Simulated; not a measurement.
# B5W2 (R-3m): relaxation of the atoms with PBE

Aim: the relaxation of the atoms of B5W2 with PBE.

Everything below comes from runs of the program. Logs are shortened: lines on timing, memory, paths and dates and some standing lists are left out, and cuts for length are marked.

## Step 1: The cell of the first run

The structure is trigonal, space group R-3m (No. 166). Conventional cell: a = 3.011 Å, b = 3.011 Å, c = 21.139 Å, α = 90.00°, β = 90.00°, γ = 120.00°. W (site symmetry 3m) has 13 B at 2.32 to 2.60 Å as nearest neighbours. Around B (site symmetry -3m) lie 6 B at 1.79 Å. B (site symmetry 3m) has 3 B at 1.74 Å as nearest neighbours. B (site symmetry 3m) is surrounded by 6 B at 1.79 to 1.92 Å.

## Step 2: Relaxation of the atoms, PBE (strained by +1 %)

input.yaml reads:

```yaml
crystal:
  lattice:
    - [1.5055, 0.8692008303, 7.0464333334]
    - [-1.5055, 0.8692008303, 7.0464333334]
    - [0.0, -1.7384016605, 7.0464333334]
  atoms:
    - { symbol: W, position: [0.925, 0.925, 0.925] }
    - { symbol: W, position: [0.075, 0.075, 0.075] }
    - { symbol: B, position: [0.5, 0.5, 0.5] }
    - { symbol: B, position: [0.667, 0.667, 0.667] }
    - { symbol: B, position: [0.333, 0.333, 0.333] }
    - { symbol: B, position: [0.814, 0.814, 0.814] }
    - { symbol: B, position: [0.186, 0.186, 0.186] }
hamiltonian:
  xc: pbe
  pseudopotentials: { kind: paw }
kpoints:
  mp_grid: { grid: [7, 7, 7] }
scf:
  occupations: { method: fermi_dirac, width: 0.05 }
output:
  forces: true
  stress: true
  eigenvalues: true
relax:
  f_tol: 0.01
  max_steps: 40
```

Potentials or basis: built-in PAW.

Command:

```sh
dft run input.yaml --threads 4 --pin off --max-ram 11264MiB --backend cpu --events-out ev --progress --plain --runs-dir out
```

The program printed:

```text
Warning: output.stress: scf.convergence.dr2_threshold = 1e-7 eV (the SCF's general default) is looser than the 7e-10 eV advised for a printed stress (1e-10 eV for each atom of the cell: 7). What an SCF threshold leaves in a stress goes as its square root, and in the free energy as the threshold itself, and one threshold admits the most on a small cell: of the crystals measured, under no hybrid functional and no lock of the moments, on runs that ended without the residual-converged pass, on stresses that held no estimate of that error, the worst erred by over 100 MPa in a component at 1e-7 eV an atom and by under 5 at 1e-10. Every solve of this run answers to scf.convergence.dr2_threshold, and the tensor of one is reported: a single SCF on the reported geometry and on this run's grids (its basis.xc_grid and basis.ecutrho_ratio typed), with scf.convergence.dr2_threshold at 7e-10 eV or tighter, prints it and tightens no other solve. Else set scf.convergence.dr2_threshold to 7e-10 eV or tighter. The threshold is an SCF's pass mark: one that does not reach it within its budget of iterations ends unconverged, or closes short of it on a stop that the run arms, and scf.convergence.dr2_threshold's page says what that costs each kind of run
Warning: RAYON_NUM_THREADS=4 ignored (pool sized by the plan → 4); use --threads N
basis.fft_grid_basis auto: the FFT boxes are laid along the combinations [[1, 0, -1], [0, 1, -1], [0, 0, 1]] of the cell's own vectors, 3.011, 3.011 and 7.258 Å long. The dense box has 24×24×50 points. Along the cell's own vectors, as sized, it would have 50×50×50, 4.34 times as many. Of the 12 symmetry operations that the crystal satisfies within crystal.symmetry.tolerance (time reversal apart; of a slab, those that keep its plane) the dense box along the cell's own vectors carries 12, and the one as laid loses 8 of those. basis.fft_grid_basis: typed keeps the cell's own vectors: state it where this run's energies or levels are differenced outside the engine with another run's, or held beside a run that keeps those vectors.
Engine: dft, aarch64-unknown-linux-gnu
Pseudopotentials: kind: paw
Pseudopotential: W, paw, valence charge 14, recommended cutoff 420 eV (normal), W.paw
Pseudopotential: B, paw, valence charge 3, recommended cutoff 420 eV (normal), B.paw
Functional definition: PBE
  parameter kappa = 0.804
  parameter beta = 0.06672455060314922
  exchange = pbe_x(kappa = kappa, mu = beta*pi^2/3)
  correlation = pbe_c(beta = beta)
Crystal: 7 atoms, lattice volume = 55.325 Å³
Basis set: ecut = 420 eV, 1049 PW (Γ), FFT grids on a1−a3, a2−a3, a3, exchange–correlation on 48×48×100 points (8 copies of the dense FFT grid, shifted against one another)
Bands: 29, of which v1, the nominal top of the filled ones, is band 22 counted from 1 (21 counted from 0)
Symmetry: 12 space group operations
Space group: R-3m (ITA 166), of the structure as read, at distance tolerance 3.8e-5 Å
k-points: 44 of 343
Non-local potential: W, projectors of the file, l = 0: 3, l = 1: 2, l = 2: 2, l = 3: 1
Non-local potential: B, projectors of the file, l = 0: 2, l = 1: 2, l = 2: 1
PAW form: soft (Blöchl's): semilocal exchange-correlation on the pseudo side does not see the compensation charge
PAW one-centre angular grid: W, 590 points (default); XC on 64 Gauss nodes
PAW one-centre angular grid: B, 110 points (default); XC on 64 Gauss nodes
Initial density: superposition of atomic densities (neutral atoms: chi_scale 0, normalization atom), corrected by the library's trained network
Initial wavefunctions: pseudopotential atomic-orbital guess
Functional: x = pbe(κ = 0.804, μ = 0.2195149727645171), c = pbe(β = 0.06672455060314922)
SCF iter   1: F=—  HF=-21547.203320 eV  |F-HF|=—  |Δ(HF+E_count)|=         —  Δρ=6.82e-3  dr2=3.84e-2  ethr=1.77e-3  ⟨swp⟩=5.9  Hψ=5799  notcnv=0  defer=2
[... 63 lines left out ...]
Harris-Foulkes:  -21547.235334 eV  (|F-HF|=1.82e-11)
Internal energy: -21547.220154 eV  (E = F + TS)
E sigma→0 (E₀):  -21547.227744 eV
Entropy (-TS):   -0.015181 eV (-2.169 meV/atom)
Fermi energy:    21.410292 eV
--- Per-component energies (eV) ---
  E_band       = -46.342568
  E_kinetic    = 1178.374008
  E_local      = -1357.318033  (includes V_loc(G=0)·N_el)
  E_nonlocal   = 57.187671
  E_hartree    = 512.030638
  E_xc         = -705.421313
  E_vxc        = -682.832971  (∫ρ·V_xc dr)
  E_paw        = -17519.759925  (= ΣΔE_a)
  E_vpaw       = -265.814390  (= ΣTr[D̂ρ^β])
  E_aug_tail   = -0.000136  (compensation charges beyond the density's cutoff)
  E_ewald      = -3712.313063
  E_smearing   = -0.015181  (= −TS)
  E_closure    = 0.000000  (closes the sum)
  Σ components = -21547.235334   (vs F -21547.235334, Δ=0.00e0)
--- Forces (eV/Å), atoms counted from 1 ---
  atom   1  W      0.00000000     0.00000000     0.00010375
  atom   2  W     -0.00000000    -0.00000000    -0.00010375
  atom   3  B      0.00000000     0.00000000     0.00000000
  atom   4  B      0.00000000    -0.00000000    -0.00133449
  atom   5  B     -0.00000000     0.00000000     0.00133449
  atom   6  B      0.00000000     0.00000000     0.00147151
  atom   7  B     -0.00000000    -0.00000000    -0.00147151
  max |Σ_I F_I| component: 4.63e-18 eV/Å
--- Stress (GPa, compression-positive) ---
       26.535000       0.000000       0.000000
        0.000000      26.535000      -0.000000
        0.000000      -0.000000      18.143727
  P = ⅓ Tr σ = 23.7379 GPa (237.379 kbar)
--- Band table (eV; the first three rows and the last of 44) ---
  k-point 0: bands = ["-53.5008", "-53.4966", "-18.1716", "-18.0202", "-17.5484", "-17.5484", "-17.5390", "-17.5390", "3.3427", "6.8356", "9.5944", "14.4608", "14.9984", "16.3383", "16.3383", "16.6487", "16.6487", "17.7440", "17.7440", "19.2467", "19.3410", "19.3410", "20.6554", "20.6554", "22.0695", "22.0695", "23.4051", "23.8947", "23.8947"]
  k-point 1: bands = ["-53.4938", "-53.4897", "-18.1490", "-18.0027", "-17.6631", "-17.6514", "-17.5748", "-17.5651", "3.7060", "7.0800", "10.2128", "13.9578", "14.7333", "14.8620", "15.0685", "15.5595", "16.3901", "17.2515", "18.5475", "18.7979", "19.7907", "19.9383", "21.1968", "21.3614", "22.4699", "23.0185", "23.4347", "24.2038", "24.6017"]
  k-point 2: bands = ["-53.4781", "-53.4741", "-18.0977", "-17.9635", "-17.9136", "-17.8972", "-17.6335", "-17.6232", "4.7265", "7.7869", "11.1153", "11.6924", "13.2362", "13.3859", "14.7076", "15.5187", "15.5599", "16.2485", "17.3985", "20.0617", "20.0838", "21.1340", "21.9776", "22.6953", "22.7047", "23.8857", "24.1813", "25.0296", "25.6658"]
  k-point 43: bands = ["-53.4936", "-53.4898", "-18.1275", "-18.0250", "-17.6637", "-17.6507", "-17.5760", "-17.5638", "3.8792", "6.5001", "11.7671", "12.3853", "14.0805", "14.8251", "15.5070", "16.3355", "16.4291", "17.5887", "17.9136", "19.1255", "20.1931", "20.2929", "20.7020", "20.9661", "21.9523", "22.1859", "23.9213", "24.5740", "25.1233"]
--- Relaxed structure (5 steps of the walk, 5 accepted, 0 SCFs on fresh bases) ---
  F+E_penalty+E_count = -21547.23533443 eV   max|allowed force component| = 1.472e-3 eV/Å
  atoms:
    - { symbol: W, position: [0.9237138292544188, 0.9237138292544188, 0.9237138292544186] }
    - { symbol: W, position: [0.07628617074558132, 0.07628617074558132, 0.0762861707455813] }
    - { symbol: B, position: [0.5, 0.5, 0.5] }
    - { symbol: B, position: [0.6689991373720613, 0.6689991373720613, 0.6689991373720613] }
    - { symbol: B, position: [0.33100086262793876, 0.33100086262793876, 0.3310008626279387] }
    - { symbol: B, position: [0.8147437152547498, 0.8147437152547498, 0.8147437152547498] }
    - { symbol: B, position: [0.18525628474525002, 0.18525628474525002, 0.18525628474525002] }
```

It took 4.6 s on 4 threads of Arm Neoverse V2, shared host; peak memory 0.4 GiB.

What came out:

| Item | Value |
| --- | --- |
| Free energy | -21547.2353 eV |
| Energy gained by relaxing | 5.3 meV/atom |
| Ionic steps | 5 |
| Pressure after relaxing | 23.7 GPa |
| Band gap on the k mesh | none (metal or under the smearing width) |

The path:
```
step  energy change (eV)  largest force (eV/Å)
   1              0.0000                0.4779
   2             -0.0284                0.2538
   3             -0.0369                0.0105
   4             -0.0369                0.0105
   5             -0.0369                0.0015
```

Final structure:
```
W B
1.0
     1.50550    0.86920    7.04643
    -1.50550    0.86920    7.04643
     0.00000   -1.73840    7.04643
W B
2 5
Direct
  0.92371 0.92371 0.92371
  0.07629 0.07629 0.07629
  0.50000 0.50000 0.50000
  0.66900 0.66900 0.66900
  0.33100 0.33100 0.33100
  0.81474 0.81474 0.81474
  0.18526 0.18526 0.18526
```

Levels at points of the mesh, in eV from the Fermi level:
| k point | band 18 | band 19 | band 20 | band 21 | band 22 | band 23 | band 24 | band 25 |
| --- | --- | --- | --- | --- | --- | --- | --- | --- |
| (0.00, 0.00, 0.00) | -3.67 | -3.67 | -2.16 | -2.07 | -2.07 | -0.75 | -0.75 | 0.66 |

Caveat: the thresholds are loose for stress.
